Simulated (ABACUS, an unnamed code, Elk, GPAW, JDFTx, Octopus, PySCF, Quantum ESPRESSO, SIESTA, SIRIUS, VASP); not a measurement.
## CdSe: programs and potentials compared

```xyz
2
Lattice="0.0000 3.0703 3.0703 3.0703 0.0000 3.0703 3.0703 3.0703 0.0000" Properties=species:S:1:pos:R:3 pbc="T T T"
Cd    0.0000    0.0000    0.0000
Se    1.5351    1.5351    1.5351
```

The cell is a database's computed one, not the measured one.

Alike in all runs: functional PBEsol; k mesh 8 × 8 × 8; occupations fermi-dirac, width 0.05 eV; no spin polarisation; no spin-orbit coupling. Pressure is positive in compression and, in plane waves, holds the error of the finite cutoff.

```csv
program and potentials,plane-wave cutoff (eV),notes,band gap (eV),pressure (GPa)
"SIRIUS, all-electron FP-LAPW, apw+lo standard",-,-,0.42,-
"PySCF, DZVP-MOLOPT-SR/GTH-PBE (potentials made for PBE)",-,atomic basis; potentials made for PBE; 9 valence electrons an atom on average,0.39,-
"ABACUS, PseudoDojo NC SR 0.4.1 PBEsol standard, plane waves",1401,18 valence electrons an atom on average,0.43,-1.39
"GPAW, PAW data sets generated for this functional",600,9 valence electrons an atom on average,0.42,-1.59
"SIESTA, files PseudoDojo sr-pbesol-0.4.1-standard, DZP (energy shift 0.003 Ry; two zetas on semicore shells)",-,atomic basis; 18 valence electrons an atom on average,0.67,-1.20
"unnamed code, all-electron LAPW, scalar-relativistic",-,-,0.43,-1.39
"JDFTx, PseudoDojo-SR-PBEsol-0.4.1-standard with smoothed tails",1388,18 valence electrons an atom on average,0.43,-1.41
"Quantum ESPRESSO, GBRV 1.5 PBEsol",612,9 valence electrons an atom on average,?,?
"SIRIUS, PseudoDojo 0.4.1 PBEsol standard (scalar relativistic)",1388,18 valence electrons an atom on average,0.43,-1.41
"Elk, all-electron APW+lo, large basis",-,-,0.42,-
"VASP, PBE PAW files Cd, Se, 520 eV",520,potentials made for PBE; 9 valence electrons an atom on average,0.43,-1.11
"Octopus, pseudodojo_pbesol (PseudoDojo 0.4, PBEsol)",-,18 valence electrons an atom on average,0.42,-
```

Q: Estimate from the other rows what the run with Quantum ESPRESSO, GBRV 1.5 PBEsol gave.

A: Band gap 0.40 eV; pressure -1.21 GPa. The other rows, which needn't bracket it: band gap 0.39 to 0.67; pressure -1.59 to -1.11.

Cost (inputs of 2 atoms): PBEsol single point in Quantum ESPRESSO, 14 s on 2 MPI ranks. Each time covers all that its run computed. The hosts were shared, so the times are rough. The unnamed code was a development build. Quantum ESPRESSO was version 7.5.
